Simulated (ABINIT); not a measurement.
# TaRu (Cmmm) in ABINIT: notebook

One crystal, TaRu, is run at these levels: PBEsol, PBE; tasks: single point.

Everything below comes from runs of ABINIT 10.8.3 (patched build). Logs are shortened: lines on timing, memory, paths and dates and some standing lists are left out, and cuts for length are marked. The log counts tension as positive stress, the text compression.

## 1. Starting point

It takes space group Cmmm (No. 65, orthorhombic). The conventional cell has a = 3.308 Å, b = 4.683 Å, c = 4.162 Å, α = 90.00°, β = 90.00°, γ = 90.00°. Ta (site symmetry mmm) has 4 Ru at 2.66 Å and 4 Ta at 2.87 Å as nearest neighbours. Around Ru (site symmetry mmm) lie 4 Ta at 2.66 Å and 4 Ru at 2.87 Å.

The cell comes from a database or a generator and needn't be the stable form of this composition.

## 2. Single point, PBEsol

The input, run.abi:

```
# Pseudopotentials
pp_dirpath "./"
pseudos "Ta.upf, Ru.upf"

# Structure
acell 3*1.0
rprim
     3.1258375567    -4.4250072599     0.0000000000
     3.1258375567     4.4250072599     0.0000000000
     0.0000000000     0.0000000000     7.8658394848
ntypat 2
znucl 73 44
natom 2
typat 1 2
xcart
     1.6541220000     0.0000000000     2.0812115000
     0.0000000000     0.0000000000     0.0000000000 Angstrom
chkprim 0
chksymtnons 0
tolsym 1.0e-6

# Plane-wave basis
ecut 42.0

# k points
kptopt 1
ngkpt 10 10 7
nshiftk 1
shiftk 0.0 0.0 0.0

# Exchange and correlation
ixc -116133

# Bands and occupations
nband 19
occopt 3
tsmear 0.05 eV

# SCF cycle
nstep 100
tolvrs 1.0e-10

# Output
iomode 3
prtwf 0
prtden 0
prteig 0
prtebands 0
enunit 2
```

Potentials or basis: PseudoDojo NC SR PBEsol v0.4.1 standard.

Started as:

```sh
$ abinit run.abi > log 2>&1
```

run.abo:

```text
.Version 10.8.3 of ABINIT
 Symmetries : space group Cm m m (# 65); Bravais oC (1-face-center ortho.)
================================================================================
 Values of the parameters that define the memory need of the present run
     intxc =       0    ionmov =       0      iscf =       7    lmnmax =       8
     lnmax =       8     mgfft =      48  mpssoang =       4    mqgrid =    3001
     natom =       2  nloc_mem =       1    nspden =       1   nspinor =       1
    nsppol =       1      nsym =       8    n1xccc =    2501    ntypat =       2
    occopt =       3   xclevel =       2
       mpw =        2864          nfft =       49152          nkpt =         124
================================================================================
================================================================================

--------------------------------------------------------------------------------
------------- Echo of variables that govern the present computation ------------
--------------------------------------------------------------------------------
 -outvars: echo values of preprocessed input variables --------
            acell      1.0000000000E+00  1.0000000000E+00  1.0000000000E+00 Bohr
              amu      1.80947900E+02  1.01070000E+02
          chkprim           0
      chksymtnons           0
             ecut      4.20000000E+01 Hartree
           enunit           2
                       outvar_i_n : Printing only first  50 k-points.
              ixc     -116133
                       outvar_i_n : Printing only first  50 k-points.
         kptrlatt       10    0    0      0   10    0      0    0    7
          kptrlen      5.41770705E+01
            natom           2
            nband          19
            ngfft          32      32      48
             nkpt         124
            nstep         100
             nsym           8
           ntypat           2
                       prtocc : prtvol=0, do not print more k-points.
           occopt           3
           prtden           0
        prtebands           0
           prteig           0
            prtwf           0
            rprim      3.1258375567E+00 -4.4250072599E+00  0.0000000000E+00
                       3.1258375567E+00  4.4250072599E+00  0.0000000000E+00
                       0.0000000000E+00  0.0000000000E+00  7.8658394848E+00
          spgroup          65
           tolsym      1.00000000E-06
           tolvrs      1.00000000E-10
           tsmear      1.83746611E-03 Hartree
            typat      1  2
                       outvars : Printing only first  50 k-points.
           xangst      1.6541220000E+00  1.9282586246E-17  2.0812115000E+00
                       1.1318212079E-09  5.3879703101E-26  1.4233406432E-09
            xcart      3.1258375588E+00  3.6438807004E-17  3.9329197451E+00
                       2.1388321065E-09  1.0181788261E-25  2.6897239994E-09
             xred      5.0000000034E-01  5.0000000034E-01  5.0000000034E-01
                       3.4212144229E-10  3.4212144229E-10  3.4195002385E-10
            znucl       73.00000   44.00000

================================================================================

 chkinp: Checking input parameters for consistency.

================================================================================
== DATASET  1 ==================================================================

--- !DatasetInfo
iteration_state: {dtset: 1, }
dimensions: {natom: 2, nkpt: 124, mband: 19, nsppol: 1, nspinor: 1, nspden: 1, mpw: 2864, }
cutoff_energies: {ecut:  42.0, pawecutdg:  -1.0, }
electrons: {nelect:   2.90000000E+01, charge:   0.00000000E+00, occopt:   3.00000000E+00, tsmear:   1.83746611E-03, }
meta: {optdriver: 0, ionmov: 0, optcell: 0, iscf: 7, paral_kgb: 0, }
...

 Real(R)+Recip(G) space primitive vectors, cartesian coordinates (Bohr,Bohr^-1):
 R(1)=  3.1258376 -4.4250073  0.0000000  G(1)=  0.1599571 -0.1129942  0.0000000
 R(2)=  3.1258376  4.4250073  0.0000000  G(2)=  0.1599571  0.1129942  0.0000000
 R(3)=  0.0000000  0.0000000  7.8658395  G(3)=  0.0000000  0.0000000  0.1271320
 Unit cell volume ucvol=  2.1759828E+02 bohr^3
 Angles (23,13,12)=  9.00000000E+01  9.00000000E+01  1.09525018E+02 degrees

 getcut: wavevector=  0.0000  0.0000  0.0000  ngfft=  32  32  48
         ecut(hartree)=     42.000   => boxcut(ratio)=   2.02516

--- Pseudopotential description ------------------------------------------------
- pspini: atom type   1  psp file is ./Ta.upf
12 -116133 3 -1 1432                          pspcod,pspxc,lmax,lloc,mmax
     nproj     2     2     2     2

- pspini: atom type   2  psp file is ./Ru.upf
12 -116133 2 -1 1584                          pspcod,pspxc,lmax,lloc,mmax
     nproj     2     2     2     0

   1.21659912E+03                                ecore*ucvol(ha*bohr**3)
--------------------------------------------------------------------------------

================================================================================

--- !BeginCycle
iteration_state: {dtset: 1, }
solver: {iscf: 7, nstep: 100, nline: 4, wfoptalg: 0, }
tolerances: {tolvrs: 1.00E-10, }
...

     iter   Etot(hartree)      deltaE(h)  residm     vres2
 ETOT  1  -165.71182285782    -1.657E+02 3.252E-01 1.992E+03
 ETOT  2  -163.65707082647     2.055E+00 8.031E-02 1.758E+04
 ETOT  3  -166.05970144085    -2.403E+00 3.122E-02 3.772E+02
 ETOT  4  -166.10994026063    -5.024E-02 1.102E-01 2.651E+01
 ETOT  5  -166.11293493356    -2.995E-03 1.111E-02 2.025E+00
 ETOT  6  -166.11323934275    -3.044E-04 1.592E-02 4.244E-02
 ETOT  7  -166.11324294245    -3.600E-06 4.926E-03 8.285E-03
 ETOT  8  -166.11324406507    -1.123E-06 3.078E-03 1.364E-04
 ETOT  9  -166.11324408176    -1.669E-08 3.492E-03 8.576E-08
 ETOT 10  -166.11324408177    -1.043E-11 9.185E-03 1.452E-07
 ETOT 11  -166.11324408179    -1.631E-11 4.163E-03 1.817E-10
 ETOT 12  -166.11324408179     1.137E-12 4.915E-03 2.949E-12

 At SCF step   12       vres2   =  2.95E-12 < tolvrs=  1.00E-10 =>converged.

 Cartesian components of stress tensor (hartree/bohr^3)
  sigma(1 1)=  2.58280407E-04  sigma(3 2)=  0.00000000E+00
  sigma(2 2)=  3.38953374E-04  sigma(3 1)=  0.00000000E+00
  sigma(3 3)=  2.80151973E-04  sigma(2 1)=  0.00000000E+00

--- !ResultsGS
iteration_state: {dtset: 1, }
comment   : Summary of ground state results
lattice_vectors:
- [  3.1258376,  -4.4250073,   0.0000000, ]
- [  3.1258376,   4.4250073,   0.0000000, ]
- [  0.0000000,   0.0000000,   7.8658395, ]
lattice_lengths: [   5.41771,    5.41771,    7.86584, ]
lattice_angles: [ 90.000,  90.000, 109.525, ] # degrees, (23, 13, 12)
lattice_volume:   2.1759828E+02
convergence: {deltae:  1.137E-12, res2:  2.949E-12, residm:  4.915E-03, diffor: null, }
etotal    :  -1.66113244E+02
entropy   :   0.00000000E+00
fermie    :   5.55364246E-01
cartesian_stress_tensor: # hartree/bohr^3
- [  2.58280407E-04,   0.00000000E+00,   0.00000000E+00, ]
- [  0.00000000E+00,   3.38953374E-04,   0.00000000E+00, ]
- [  0.00000000E+00,   0.00000000E+00,   2.80151973E-04, ]
pressure_GPa:  -8.6045E+00
xred      :
- [  5.0000E-01,   5.0000E-01,   5.0000E-01, Ta]
- [  3.4212E-10,   3.4212E-10,   3.4195E-10, Ru]
cartesian_forces: # hartree/bohr
- [ -0.00000000E+00,  -0.00000000E+00,  -0.00000000E+00, ]
- [ -0.00000000E+00,  -0.00000000E+00,  -0.00000000E+00, ]
force_length_stats: {min:   0.00000000E+00, max:   0.00000000E+00, mean:   0.00000000E+00, }
...

 Integrated electronic density in atomic spheres:
 ------------------------------------------------
 Atom  Sphere_radius  Integrated_density
    1        2.00000          9.23666314
    2        2.00000         12.88115464
================================================================================

 ----iterations are completed or convergence reached----

 Mean square residual over all n,k,spin=   26.399E-07; max=  49.149E-04
 reduced coordinates (array xred) for    2 atoms
       0.500000000342      0.500000000342      0.500000000342
       0.000000000342      0.000000000342      0.000000000342
 rms dE/dt=  0.0000E+00; max dE/dt=  0.0000E+00; dE/dt below (all hartree)
    1       0.000000000000      0.000000000000      0.000000000000
    2       0.000000000000      0.000000000000      0.000000000000

 cartesian coordinates (angstrom) at end:
    1      1.65412200000000     0.00000000000000     2.08121150000000
    2      0.00000000113182     0.00000000000000     0.00000000142334

 cartesian forces (hartree/bohr) at end:
    1     -0.00000000000000    -0.00000000000000    -0.00000000000000
    2     -0.00000000000000    -0.00000000000000    -0.00000000000000
 frms,max,avg= 0.0000000E+00 0.0000000E+00   0.000E+00  0.000E+00  0.000E+00 h/b

 cartesian forces (eV/Angstrom) at end:
    1     -0.00000000000000    -0.00000000000000    -0.00000000000000
    2     -0.00000000000000    -0.00000000000000    -0.00000000000000
 frms,max,avg= 0.0000000E+00 0.0000000E+00   0.000E+00  0.000E+00  0.000E+00 e/A
 length scales=  1.000000000000  1.000000000000  1.000000000000 bohr
              =  0.529177210544  0.529177210544  0.529177210544 angstroms
 Fermi (or HOMO) energy (hartree) =   0.55536   Average Vxc (hartree)=  -0.50542
 Eigenvalues (hartree) for nkpt= 124  k points:
 kpt#   1, nband= 19, wtk=  0.00143, kpt=  0.0000  0.0000  0.0000 (reduced coord)
  -2.11273   -1.93996   -1.01502   -1.00725   -1.00086   -0.71011   -0.69466   -0.68933
   0.25331    0.35518    0.42170    0.45766    0.49659    0.54328    0.54426    0.59169
   0.64586    0.68545    0.69226
      occupation numbers for kpt#   1
   2.00000    2.00000    2.00000    2.00000    2.00000    2.00000    2.00000    2.00000
   2.00000    2.00000    2.00000    2.00000    2.00000    1.99722    1.99528    0.00000
   0.00000    0.00000    0.00000
 prteigrs : prtvol=0 or 1, do not print more k-points.

 Fermi (or HOMO) energy (eV) =  15.11223   Average Vxc (eV)= -13.75308
 Eigenvalues (   eV  ) for nkpt= 124  k points:
 kpt#   1, nband= 19, wtk=  0.00143, kpt=  0.0000  0.0000  0.0000 (reduced coord)
 -57.49020  -52.78907  -27.62008  -27.40862  -27.23472  -19.32320  -18.90261  -18.75753
   6.89288    9.66481   11.47499   12.45348   13.51288   14.78345   14.80994   16.10071
  17.57484   18.65215   18.83743
 prteigrs : prtvol=0 or 1, do not print more k-points.

--- !EnergyTerms
iteration_state     : {dtset: 1, }
comment             : Components of total free energy in Hartree
kinetic             :  4.96760809226982E+01
hartree             :  2.39319936235157E+01
xc                  : -3.16575294771076E+01
Ewald energy        : -1.27702924750948E+02
psp_core            :  5.59103265933043E+00
local_psp           : -9.81285900041512E+01
non_local_psp       :  1.21774171484347E+01
internal            : -1.66112519878228E+02
'-kT*entropy'       : -7.24203560311501E-04
total_energy        : -1.66113244081788E+02
total_energy_eV     : -4.52017164528245E+03
band_energy         : -1.25823296883995E+01
...

 Cartesian components of stress tensor (hartree/bohr^3)
  sigma(1 1)=  2.58280407E-04  sigma(3 2)=  0.00000000E+00
  sigma(2 2)=  3.38953374E-04  sigma(3 1)=  0.00000000E+00
  sigma(3 3)=  2.80151973E-04  sigma(2 1)=  0.00000000E+00

-Cartesian components of stress tensor (GPa)         [Pressure= -8.6045E+00 GPa]
- sigma(1 1)=  7.59887192E+00  sigma(3 2)=  0.00000000E+00
- sigma(2 2)=  9.97235256E+00  sigma(3 1)=  0.00000000E+00
- sigma(3 3)=  8.24235560E+00  sigma(2 1)=  0.00000000E+00

== END DATASET(S) ==============================================================
================================================================================

 -outvars: echo values of variables after computation  --------
            acell      1.0000000000E+00  1.0000000000E+00  1.0000000000E+00 Bohr
           etotal     -1.6611324408E+02
            fcart     -0.0000000000E+00 -0.0000000000E+00 -0.0000000000E+00
                      -0.0000000000E+00 -0.0000000000E+00 -0.0000000000E+00
            rprim      3.1258375567E+00 -4.4250072599E+00  0.0000000000E+00
                       3.1258375567E+00  4.4250072599E+00  0.0000000000E+00
                       0.0000000000E+00  0.0000000000E+00  7.8658394848E+00
           strten      2.5828040682E-04  3.3895337411E-04  2.8015197250E-04
                       0.0000000000E+00  0.0000000000E+00  0.0000000000E+00
           xangst      1.6541220000E+00  1.9282586246E-17  2.0812115000E+00
                       1.1318212079E-09  5.3879703101E-26  1.4233406432E-09
             xred      5.0000000034E-01  5.0000000034E-01  5.0000000034E-01
                       3.4212144229E-10  3.4212144229E-10  3.4195002385E-10
 Calculation completed.
```

Run time: 3.3 min. Hardware: 1 thread of Arm Neoverse V2, shared host; peak memory 0.17 GiB.

Results:

| Property | Result |
| --- | --- |
| Free energy | -4520.1716 eV |
| Pressure | -8.6 GPa |
| Band gap on the k mesh | none (metal or under the smearing width) |
| Valence electrons inside the program's atomic spheres | Ta 9.24; Ru 12.88 |

[end of part 1 of 2]
